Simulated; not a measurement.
Cell and atoms are relaxed with the symmetry kept. Start:

```cif
data_structure
_symmetry_space_group_name_H-M 'Cmcm'
_symmetry_Int_Tables_number 63
_cell_length_a 5.0570
_cell_length_b 11.9420
_cell_length_c 4.2990
_cell_angle_alpha 90.000
_cell_angle_beta 90.000
_cell_angle_gamma 90.000
_cell_volume 259.62
loop_
_atom_site_label
_atom_site_type_symbol
_atom_site_symmetry_multiplicity
_atom_site_Wyckoff_symbol
_atom_site_fract_x
_atom_site_fract_y
_atom_site_fract_z
_atom_site_occupancy
Ba1 Ba 4 c 0.00000 0.14000 0.25000 1
Ge1 Ge 4 c 0.00000 0.43600 0.25000 1
```

Level of theory: DFT PBEsol, scalar-relativistic, plane waves, PAW.

Settings: cutoff 420 eV, Γ-centred mesh 10×10×10 on the computed 4-atom cell, Gaussian smearing of 0.10 eV; no spin polarisation.

What does it relax to?

The volume drops by 0.87 Å³/atom to 31.58 Å³/atom, and the energy falls by 4.4 meV/atom. Final structure:
```
Ba Ge
1.0
     2.49153   -5.98145    0.00000
     2.49153    5.98145    0.00000
     0.00000    0.00000    4.23825
Ba Ge
2 2
Direct
  0.86133 0.13867 0.75000
  0.13867 0.86133 0.25000
  0.56410 0.43590 0.75000
  0.43590 0.56410 0.25000
```

Course of the relaxation (steps run on the plane waves of an earlier cell, and the basis is chosen afresh near the end, so energy and pressure can step there; trial steps that raised the energy were taken back; energies are free energies):

```tsv
step	E − E_final (meV/atom)	largest force component (eV/Å)	P (GPa)	V (Å³/atom)
1	4.4	0.125	-1.08	32.45
2	0.4	0.105	-0.02	31.56
3	0.0	0.020	0.05	31.53
4	0.0	0.004	0.02	31.54
5	0.0	0.005	-0.02	31.58
6	0.0	0.005	-0.02	31.58
```

Cost: 1 run of about 2.1 core-minutes, on Intel Xeon 6975P-C (Granite Rapids) (shared hosts).